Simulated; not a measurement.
# OsSi (P2_13) by several functionals

All numbers come from an electronic-structure code. The values are computed, non-magnetic, and not measurements.

Structure: OsSi (P2_13) from a database structure, at its r2SCAN minimum. It is cubic, P2_13 (No. 198); a = 4.758 Å in the conventional setting, 13.46 Å³ an atom. Si has 7 Os at 2.37–2.77 Å; Os has 7 Si at 2.37–2.77 Å.

```cif
data_structure
_symmetry_space_group_name_H-M 'P2_13'
_symmetry_Int_Tables_number 198
_cell_length_a 4.7578
_cell_length_b 4.7578
_cell_length_c 4.7578
_cell_angle_alpha 90.000
_cell_angle_beta 90.000
_cell_angle_gamma 90.000
_cell_volume 107.70
loop_
_atom_site_label
_atom_site_type_symbol
_atom_site_symmetry_multiplicity
_atom_site_Wyckoff_symbol
_atom_site_fract_x
_atom_site_fract_y
_atom_site_fract_z
_atom_site_occupancy
Si1 Si 4 a 0.16445 0.33555 0.66445 1
Os1 Os 4 a 0.87640 0.62360 0.37640 1
```

Relaxed lattice by functional, symmetry kept:

| functional | k mesh | a (Å) | volume (Å³/atom) |
| --- | --- | --- | --- |
| PBE | 6×6×6 | 4.789 | 13.73 |
| r2SCAN | 6×6×6 | 4.758 | 13.46 |

Band edges at fixed r2SCAN geometry:
```csv
level,k mesh,gap (eV),kind,edges,least direct gap (eV),rough cost
PBE+SOC,6×6×6,0.23,indirect,"Γ–X (0.55) → (0, -0.083, 0.385)",0.28,120 core-seconds
r2SCAN,6×6×6,0.62,indirect,"Γ–X (0.55) → (0, -0.083, 0.385)",0.67,30 core-seconds
HSE06,4×4×4,1.15,indirect,"Γ–X (0.55) → (0, -0.083, 0.385)",1.20,6 core-minutes
PBE0,4×4×4,1.83,indirect,"Γ–X (0.55) → (0, -0.083, 0.385)",1.88,6 core-minutes
```
PBE+SOC: smearing of 0.02 eV; the others have fixed occupations.
Wave cutoffs: 420 eV, 500 eV (r2SCAN).
Points off the special ones are mesh points or PBE's searched band edges, reused at the other levels. PBE's own run along the path (0.52 eV) came before the search for the edges and missed one, so it isn't listed.
Costs come from shared machines and give only the order. The runs had 4 threads of Arm Neoverse V1, on a shared host.

The HSE06 gap is indirect, 1.15 eV (Γ–X (0.55 of the way from Γ) to k = (0, -0.083, 0.385)), below the direct gap of 1.20 eV at Γ–X (0.67 of the way from Γ).

Among these functionals the gap stays indirect.

Only the levels marked +SOC include spin-orbit coupling.

Coordinates of k points refer to the reciprocal vectors of the primitive cell of the runs.

The meshes of the hybrids are coarse, so their gaps aren't converged to the digits shown.
